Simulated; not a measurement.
A run of the program:

File input.yaml:

```yaml
crystal:
  lattice:
    - [2.509, -6.115, 0.0]
    - [2.509, 6.115, 0.0]
    - [0.0, 0.0, 4.648]
  atoms:
    - { symbol: Pb, position: [0.422, 0.578, 0.25] }
    - { symbol: Pb, position: [0.578, 0.422, 0.75] }
    - { symbol: Sr, position: [0.132, 0.868, 0.25] }
    - { symbol: Sr, position: [0.868, 0.132, 0.75] }
hamiltonian:
  xc: pbe
  pseudopotentials: { kind: paw }
kpoints:
  mp_grid: { grid: [6, 6, 6] }
scf:
  occupations: { method: fermi_dirac, width: 0.05 }
output:
  forces: true
  stress: true
  eigenvalues: true
relax:
  f_tol: 0.01
  max_steps: 40
  cell: { stress_tol: 0.05 }
```

Potentials or basis: built-in PAW.

Run with:

```sh
$ dft run input.yaml --threads 2 --pin off --max-ram 5632MiB --backend cpu --events-out ev --progress --plain --runs-dir out
```

Hardware: 2 threads of Arm Neoverse V2, with other jobs on the host.

Problem. How long does it take, and how much memory?

Solution. Run time: 44 s on 2 threads of Arm Neoverse V2, with other jobs on the host, peak memory 0.51 GiB. Counts: scf iterations 36, plane waves 2927, k points 52, bands 29, ion steps 6.
